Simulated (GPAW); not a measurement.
# LiH (Fm-3m) in GPAW: notebook

Runs on LiH. Level: PBEsol. Tasks: relaxation of cell and atoms.

All numbers are computed with GPAW 26.7.0; they aren't measurements. Logs are shortened: lines on timing, memory, paths and dates and some standing lists are left out, and cuts for length are marked. The log counts tension as positive stress, the text compression.

## (1) The crystal as given

It takes space group Fm-3m (No. 225, cubic). Conventional cell: a = 4.074 Å, b = 4.074 Å, c = 4.074 Å, α = 90.00°, β = 90.00°, γ = 90.00°. Around Li (site symmetry m-3m) lie 6 H at 2.04 Å. Around H (site symmetry m-3m) lie 6 Li at 2.04 Å.

## (2) Relaxation of cell and atoms, PBEsol

Contents of run.py:

```python
from ase import Atoms
from ase.filters import FrechetCellFilter
from ase.io import write
from ase.optimize import BFGS
from gpaw import GPAW, PW, setup_paths

setup_paths.insert(0, '.')

atoms = Atoms(['Li', 'H'],
              cell=[[0.0, 2.03675, 2.03675],
                    [2.03675, 0.0, 2.03675],
                    [2.03675, 2.03675, 0.0]],
              scaled_positions=[[0.0, 0.0, 0.0],
                                [0.5, 0.5, 0.5]],
              pbc=True)

calc = GPAW(mode=PW(800),
            xc='PBEsol',
            kpts={'size': (11, 11, 11), 'gamma': True},
            occupations={'name': 'fermi-dirac', 'width': 0.05},
            nbands=8,
            convergence={'density': 1e-05, 'forces': 0.0001},
            maxiter=150,
            txt='gpaw.txt')
atoms.calc = calc
opt = BFGS(FrechetCellFilter(atoms), trajectory='relax.traj', logfile='-')
done = opt.run(fmax=0.02, steps=60)
calc.write('gs.gpw')
write('result.traj', atoms)
print('Converged:', done)
print('Cell:', atoms.cell.cellpar().round(4))
print('Volume:', round(atoms.get_volume(), 4))
print(atoms.get_scaled_positions().round(5))
```

Potentials or basis: PAW data sets generated in the run's folder for this functional, pw.

Run with:

```bash
$ gpaw-setup -f PBEsol H Li
$ OMP_NUM_THREADS=1 python run.py
```

gpaw.txt:

```text
__  _  _
 | _ |_)|_||  |
 |__||  | ||/\| - 26.7.0

Input parameters:
  mode=PW(ecut=800.0),
  convergence={'density': 1e-05, 'forces': 0.0001},
  kpts=MonkhorstPack(size=(11, 11, 11), gamma=True),
  maxiter=150,
  nbands=8,
  occupations=Occupations(name='fermi-dirac', width=0.05),
  xc=XC(name='PBEsol')

Diagonalizing LCAO Hamiltonian
Converting LCAO to pw mode

              H

       Li

Atoms  # Å, Bohr magnetons
|   | symbol |        x |        y |        z |    initial magnetic moments |
|---|--------|----------|----------|----------|-----------------------------|
| 0 |     Li | 0.000000 | 0.000000 | 0.000000 | ( 0.0000,  0.0000,  0.0000) |
| 1 |      H | 2.036750 | 2.036750 | 2.036750 | ( 0.0000,  0.0000,  0.0000) |

Unit cell  # Å
| periodic |        x |        y |        z |  lengths |    angles |
|----------|----------|----------|----------|----------|-----------|
|      yes | 0.000000 | 2.036750 | 2.036750 | 2.880399 | 60.000000 |
|      yes | 2.036750 | 0.000000 | 2.036750 | 2.880399 | 60.000000 |
|      yes | 2.036750 | 2.036750 | 0.000000 | 2.880399 | 60.000000 |

Number of symmetries: 48
Symmetry operations  # r_c * U_cc + t_c -> r_c
|    | kind |            matrix            |
|----|------|------------------------------|
|  0 |  σ   |  1, 0, 0,  1, 0,-1,  1,-1, 0 |
|  1 |  C2  |  1, 0, 0,  1,-1, 0,  1, 0,-1 |
|  2 |  E   |  1, 0, 0,  0, 1, 0,  0, 0, 1 |
|  3 |  σ   |  1, 0, 0,  0, 0, 1,  0, 1, 0 |
|  4 |  C4  |  1, 0,-1,  1, 0, 0,  1,-1, 0 |
|  5 |  S6  |  1, 0,-1,  1,-1, 0,  1, 0, 0 |
|  6 |  σ   |  1, 0,-1,  0, 1,-1,  0, 0,-1 |
|  7 |  C3  |  1, 0,-1,  0, 0,-1,  0, 1,-1 |
|  8 |  S6  |  1,-1, 0,  1, 0, 0,  1, 0,-1 |
|  9 |  C4  |  1,-1, 0,  1, 0,-1,  1, 0, 0 |
| 10 |  C3  |  1,-1, 0,  0,-1, 1,  0,-1, 0 |
| 11 |  σ   |  1,-1, 0,  0,-1, 0,  0,-1, 1 |
| 12 |  σ   |  0, 1, 0,  1, 0, 0,  0, 0, 1 |
| 13 |  C4  |  0, 1, 0,  0, 1,-1, -1, 1, 0 |
| 14 |  C3  |  0, 1, 0,  0, 0, 1,  1, 0, 0 |
| 15 |  S6  |  0, 1, 0, -1, 1, 0,  0, 1,-1 |
| 16 |  C2  |  0, 1,-1,  1, 0,-1,  0, 0,-1 |
| 17 |  σ   |  0, 1,-1,  0, 1, 0, -1, 1, 0 |
| 18 |  S4  |  0, 1,-1,  0, 0,-1,  1, 0,-1 |
| 19 |  C4  |  0, 1,-1, -1, 1, 0,  0, 1, 0 |
| 20 |  C3  |  0, 0, 1,  1, 0, 0,  0, 1, 0 |
| 21 |  σ   |  0, 0, 1,  0, 1, 0,  1, 0, 0 |
[... 157 lines left out ...]
SCF iterations
|iter     | |      energy | eigst |  dens |force |
|---------|-|-------------|-------|-------|------|
|iter:   1| |   -6.390538 | -0.28 |       |      |
|iter:   2| |   -6.364781 | -2.96 | -0.57 |      |
|iter:   3| |   -6.218614 | -2.27 | -0.60 |      |
|iter:   4| |   -6.217749 | -3.38 | -1.32 |      |
|iter:   5| |   -6.218271c| -4.20 | -2.02 |      |
|iter:   6| |   -6.218288c| -5.57 | -2.76 |      |
|iter:   7| |   -6.218288c| -7.69c| -4.06 |      |
|iter:   8| |   -6.218288c| -7.84c| -4.49 |      |
|iter:   9| |   -6.218288c| -8.44c| -6.07c|      |
|iter:  10| |   -6.218288c| -9.60c| -6.32c|-24.47c|

Converged in 10 steps
Energy contributions relative to reference atoms: (reference = -213.280286)

Energy contributions:
  Kinetic:           5.395324
  Coulomb:          -5.768623
  Zero:              0.001027
  External:          0.000000
  Xc:               -5.846016
  Entropy:          -0.000000
  Spinorbit:         0.000000
  ----------------------------
  Free energy:      -6.218288
  Extrapolated:     -6.218288

dipole moment: (-2.336584, -2.336584, -2.336584)  # |e|*Ang

Fermi level: 0.635
Eigenvalues  # (at kpt = [0.000, 0.000, 0.000])
| band index |      eig [eV] | occ [0-2] |
|------------|---------------|-----------|
|          0 |        -5.707 |     2.000 |
|          1 |        15.140 |     0.000 |
|          2 |        16.970 |     0.000 |
|          3 |        16.970 |     0.000 |
|          4 |        16.970 |     0.000 |
|          5 |        21.421 |     0.000 |
|          6 |        21.421 |     0.000 |
|          7 |        21.421 |     0.000 |

Gap: 2.976 eV
Transition (v -> c):
  (s=0, k=49, n=0, [0.45, 0.45, -0.09]) -> (s=0, k=49, n=1, [0.45, 0.45, -0.09])
No difference between direct/indirect transitions

Stress tensor  # eV/Ang^3
|        x |        y |        z |
|----------|----------|----------|
| 0.013477 | 0.000000 | 0.000000 |
| 0.000000 | 0.013477 | 0.000000 |
| 0.000000 | 0.000000 | 0.013477 |

Forces  # eV/Ang
|        x |       y |        z |
|----------|---------|----------|
| -0.00000 | 0.00000 | -0.00000 |  # Li   0
|  0.00000 | 0.00000 |  0.00000 |  # H    1

Interpolating wave functions to new cell

              H

       Li

Atoms  # Å, Bohr magnetons
|   | symbol |         x |        y |         z |    initial magnetic moments |
|---|--------|-----------|----------|-----------|-----------------------------|
| 0 |     Li | -0.000000 | 0.000000 | -0.000000 | ( 0.0000,  0.0000,  0.0000) |
| 1 |      H |  2.035094 | 2.035094 |  2.035094 | ( 0.0000,  0.0000,  0.0000) |

Unit cell  # Å
| periodic |        x |         y |         z |  lengths |    angles |
|----------|----------|-----------|-----------|----------|-----------|
|      yes | 0.000000 |  2.035094 |  2.035094 | 2.878058 | 60.000000 |
|      yes | 2.035094 | -0.000000 |  2.035094 | 2.878058 | 60.000000 |
|      yes | 2.035094 |  2.035094 | -0.000000 | 2.878058 | 60.000000 |

Number of symmetries: 48
Symmetry operations  # r_c * U_cc + t_c -> r_c
|    | kind |            matrix            |
|----|------|------------------------------|
|  0 |  σ   |  1, 0, 0,  1, 0,-1,  1,-1, 0 |
|  1 |  C2  |  1, 0, 0,  1,-1, 0,  1, 0,-1 |
|  2 |  E   |  1, 0, 0,  0, 1, 0,  0, 0, 1 |
|  3 |  σ   |  1, 0, 0,  0, 0, 1,  0, 1, 0 |
|  4 |  C4  |  1, 0,-1,  1, 0, 0,  1,-1, 0 |
|  5 |  S6  |  1, 0,-1,  1,-1, 0,  1, 0, 0 |
|  6 |  σ   |  1, 0,-1,  0, 1,-1,  0, 0,-1 |
|  7 |  C3  |  1, 0,-1,  0, 0,-1,  0, 1,-1 |
|  8 |  S6  |  1,-1, 0,  1, 0, 0,  1, 0,-1 |
|  9 |  C4  |  1,-1, 0,  1, 0,-1,  1, 0, 0 |
| 10 |  C3  |  1,-1, 0,  0,-1, 1,  0,-1, 0 |
| 11 |  σ   |  1,-1, 0,  0,-1, 0,  0,-1, 1 |
| 12 |  σ   |  0, 1, 0,  1, 0, 0,  0, 0, 1 |
| 13 |  C4  |  0, 1, 0,  0, 1,-1, -1, 1, 0 |
| 14 |  C3  |  0, 1, 0,  0, 0, 1,  1, 0, 0 |
| 15 |  S6  |  0, 1, 0, -1, 1, 0,  0, 1,-1 |
| 16 |  C2  |  0, 1,-1,  1, 0,-1,  0, 0,-1 |
| 17 |  σ   |  0, 1,-1,  0, 1, 0, -1, 1, 0 |
| 18 |  S4  |  0, 1,-1,  0, 0,-1,  1, 0,-1 |
| 19 |  C4  |  0, 1,-1, -1, 1, 0,  0, 1, 0 |
| 20 |  C3  |  0, 0, 1,  1, 0, 0,  0, 1, 0 |
| 21 |  σ   |  0, 0, 1,  0, 1, 0,  1, 0, 0 |
[... 149 lines left out ...]
convergence criteria:
- Maximum integral of absolute [dens]ity change: 1e-05 electrons / valence electron
- Maximum change in the atomic [forces] across last 2 cycles: 0.0001 eV/Ang OR
Maximum error relative to the maximum force is below inf
- Maximum [total energy] change in last 3 cyles: 0.0005 eV / valence electron
- Maximum integral of absolute [eigenst]ate change: 4e-08 eV^2 / valence electron
maximum number of iterations: 150

SCF iterations
|iter     | |      energy | eigst |  dens |force |
|---------|-|-------------|-------|-------|------|
|iter:   1| |   -6.218830 | -4.48 |       |      |
|iter:   2| |   -6.218830 | -8.15c| -3.15 |      |
|iter:   3| |   -6.218829c| -6.94 | -3.18 |      |
|iter:   4| |   -6.218829c| -7.99c| -3.90 |      |
|iter:   5| |   -6.218829c| -7.97c| -4.71 |      |
|iter:   6| |   -6.218829c| -9.14c| -5.71c|      |
|iter:   7| |   -6.218829c|-10.37c| -6.45c|-25.75c|

Converged in 7 steps
Energy contributions relative to reference atoms: (reference = -213.280286)

Energy contributions:
  Kinetic:           5.424179
  Coulomb:          -5.788155
  Zero:              0.001035
  External:          0.000000
  Xc:               -5.855889
  Entropy:          -0.000000
  Spinorbit:         0.000000
  ----------------------------
  Free energy:      -6.218829
  Extrapolated:     -6.218829

dipole moment: (-2.334586, -2.334586, -2.334586)  # |e|*Ang

Fermi level: 1.125
Eigenvalues  # (at kpt = [0.000, 0.000, 0.000])
| band index |      eig [eV] | occ [0-2] |
|------------|---------------|-----------|
|          0 |        -5.706 |     2.000 |
|          1 |        15.180 |     0.000 |
|          2 |        17.004 |     0.000 |
|          3 |        17.004 |     0.000 |
|          4 |        17.004 |     0.000 |
|          5 |        21.460 |     0.000 |
|          6 |        21.460 |     0.000 |
|          7 |        21.460 |     0.000 |

Gap: 2.974 eV
Transition (v -> c):
  (s=0, k=49, n=0, [0.45, 0.45, -0.09]) -> (s=0, k=49, n=1, [0.45, 0.45, -0.09])
No difference between direct/indirect transitions

Stress tensor  # eV/Ang^3
|         x |         y |         z |
|-----------|-----------|-----------|
|  0.013024 | -0.000000 |  0.000000 |
| -0.000000 |  0.013024 | -0.000000 |
|  0.000000 | -0.000000 |  0.013024 |

Forces  # eV/Ang
|        x |        y |        z |
|----------|----------|----------|
| -0.00000 | -0.00000 | -0.00000 |  # Li   0
|  0.00000 | -0.00000 | -0.00000 |  # H    1

Interpolating wave functions to new cell

              H

       Li

Atoms  # Å, Bohr magnetons
|   | symbol |         x |        y |        z |    initial magnetic moments |
|---|--------|-----------|----------|----------|-----------------------------|
| 0 |     Li | -0.000000 | 0.000000 | 0.000000 | ( 0.0000,  0.0000,  0.0000) |
| 1 |      H |  1.991234 | 1.991234 | 1.991234 | ( 0.0000,  0.0000,  0.0000) |

Unit cell  # Å
| periodic |        x |        y |        z |  lengths |    angles |
|----------|----------|----------|----------|----------|-----------|
|      yes | 0.000000 | 1.991234 | 1.991234 | 2.816031 | 60.000000 |
|      yes | 1.991234 | 0.000000 | 1.991234 | 2.816031 | 60.000000 |
|      yes | 1.991234 | 1.991234 | 0.000000 | 2.816031 | 60.000000 |

Number of symmetries: 48
Symmetry operations  # r_c * U_cc + t_c -> r_c
|    | kind |            matrix            |
|----|------|------------------------------|
|  0 |  σ   |  1, 0, 0,  1, 0,-1,  1,-1, 0 |
|  1 |  C2  |  1, 0, 0,  1,-1, 0,  1, 0,-1 |
|  2 |  E   |  1, 0, 0,  0, 1, 0,  0, 0, 1 |
|  3 |  σ   |  1, 0, 0,  0, 0, 1,  0, 1, 0 |
|  4 |  C4  |  1, 0,-1,  1, 0, 0,  1,-1, 0 |
|  5 |  S6  |  1, 0,-1,  1,-1, 0,  1, 0, 0 |
|  6 |  σ   |  1, 0,-1,  0, 1,-1,  0, 0,-1 |
|  7 |  C3  |  1, 0,-1,  0, 0,-1,  0, 1,-1 |
|  8 |  S6  |  1,-1, 0,  1, 0, 0,  1, 0,-1 |
|  9 |  C4  |  1,-1, 0,  1, 0,-1,  1, 0, 0 |
| 10 |  C3  |  1,-1, 0,  0,-1, 1,  0,-1, 0 |
| 11 |  σ   |  1,-1, 0,  0,-1, 0,  0,-1, 1 |
| 12 |  σ   |  0, 1, 0,  1, 0, 0,  0, 0, 1 |
| 13 |  C4  |  0, 1, 0,  0, 1,-1, -1, 1, 0 |
| 14 |  C3  |  0, 1, 0,  0, 0, 1,  1, 0, 0 |
| 15 |  S6  |  0, 1, 0, -1, 1, 0,  0, 1,-1 |
| 16 |  C2  |  0, 1,-1,  1, 0,-1,  0, 0,-1 |
| 17 |  σ   |  0, 1,-1,  0, 1, 0, -1, 1, 0 |
| 18 |  S4  |  0, 1,-1,  0, 0,-1,  1, 0,-1 |
| 19 |  C4  |  0, 1,-1, -1, 1, 0,  0, 1, 0 |
| 20 |  C3  |  0, 0, 1,  1, 0, 0,  0, 1, 0 |
| 21 |  σ   |  0, 0, 1,  0, 1, 0,  1, 0, 0 |
[... 149 lines left out ...]
convergence criteria:
- Maximum integral of absolute [dens]ity change: 1e-05 electrons / valence electron
- Maximum change in the atomic [forces] across last 2 cycles: 0.0001 eV/Ang OR
Maximum error relative to the maximum force is below inf
- Maximum [total energy] change in last 3 cyles: 0.0005 eV / valence electron
- Maximum integral of absolute [eigenst]ate change: 4e-08 eV^2 / valence electron
maximum number of iterations: 150

SCF iterations
|iter     | |      energy | eigst |  dens |force |
|---------|-|-------------|-------|-------|------|
|iter:   1| |   -6.226008 | -1.64 |       |      |
|iter:   2| |   -6.225944 | -6.30 | -1.73 |      |
|iter:   3| |   -6.225631c| -4.07 | -1.76 |      |
|iter:   4| |   -6.225664c| -5.14 | -2.47 |      |
|iter:   5| |   -6.225670c| -6.55 | -3.30 |      |
|iter:   6| |   -6.225670c| -8.52c| -4.25 |      |
|iter:   7| |   -6.225670c| -8.78c| -5.10c|      |
|iter:   8| |   -6.225670c| -9.48c| -5.62c|-25.45c|

Converged in 8 steps
Energy contributions relative to reference atoms: (reference = -213.280286)

Energy contributions:
  Kinetic:           6.226148
  Coulomb:          -6.326503
  Zero:              0.001071
  External:          0.000000
  Xc:               -6.126385
  Entropy:          -0.000000
  Spinorbit:         0.000000
  ----------------------------
  Free energy:      -6.225670
  Extrapolated:     -6.225670

dipole moment: (-2.281549, -2.281549, -2.281549)  # |e|*Ang

Fermi level: 1.429
Eigenvalues  # (at kpt = [0.000, 0.000, 0.000])
| band index |      eig [eV] | occ [0-2] |
|------------|---------------|-----------|
|          0 |        -5.669 |     2.000 |
|          1 |        16.304 |     0.000 |
|          2 |        17.946 |     0.000 |
|          3 |        17.946 |     0.000 |
|          4 |        17.946 |     0.000 |
|          5 |        22.518 |     0.000 |
|          6 |        22.518 |     0.000 |
|          7 |        22.518 |     0.000 |

Gap: 2.934 eV
Transition (v -> c):
  (s=0, k=49, n=0, [0.45, 0.45, -0.09]) -> (s=0, k=49, n=1, [0.45, 0.45, -0.09])
No difference between direct/indirect transitions

Stress tensor  # eV/Ang^3
|         x |         y |         z |
|-----------|-----------|-----------|
| -0.000669 | -0.000000 | -0.000000 |
| -0.000000 | -0.000669 | -0.000000 |
| -0.000000 | -0.000000 | -0.000669 |

Forces  # eV/Ang
|        x |        y |        z |
|----------|----------|----------|
| -0.00000 |  0.00000 |  0.00000 |  # Li   0
| -0.00000 | -0.00000 | -0.00000 |  # H    1

# Writing to gs.gpw (mode='')
```

Run time: 15 s. Hardware: 1 thread of Arm Neoverse V2, shared host; peak memory 0.16 GiB.

What came out:

```yaml
Free_energy: -6.2257 eV
Relaxed_volume: 7.90 Å³/atom
Relaxed_cell: a = 2.816 Å, b = 2.816 Å, c = 2.816 Å, α = 60.00°, β = 60.00°, γ = 60.00°
Space_group_after_relaxing_to_0.05_Å: Fm-3m (No. 225)
Energy_gained_by_relaxing: 3.7 meV/atom
Ionic_steps: 3
Pressure_after_relaxing: 0.1 GPa
Band_gap_on_the_k_mesh: 2.93 eV, direct
```

The path:
```csv
step,energy change (eV),largest force (eV/Å),pressure (GPa),volume (Å³)
1,0.0000,0.0000,-2.16,16.90
2,-0.0005,0.0000,-2.09,16.86
3,-0.0074,0.0000,0.11,15.79
```

Final structure:
```xyz
2
Lattice="0.0000 1.9912 1.9912 1.9912 0.0000 1.9912 1.9912 1.9912 0.0000" Properties=species:S:1:pos:R:3 pbc="T T T"
Li    0.0000    0.0000    0.0000
H     1.9912    1.9912    1.9912
```

Levels at points of the mesh, in eV from the valence-band top:
```csv
k point,band 1,band 2,band 3,band 4
"(0.00, 0.00, 0.00)",-5.58,16.39,18.03,18.03
```

Caveat: the data sets keep Ga 3d, Li 1s and Be 1s frozen, and some such compounds lay over 1.5 % in volume off other programs; the real-space grid changes only in steps as the cell moves; an odd mesh through Γ misses points on the zone boundary, where band edges often lie.

(Continued in part 2 of 2.)
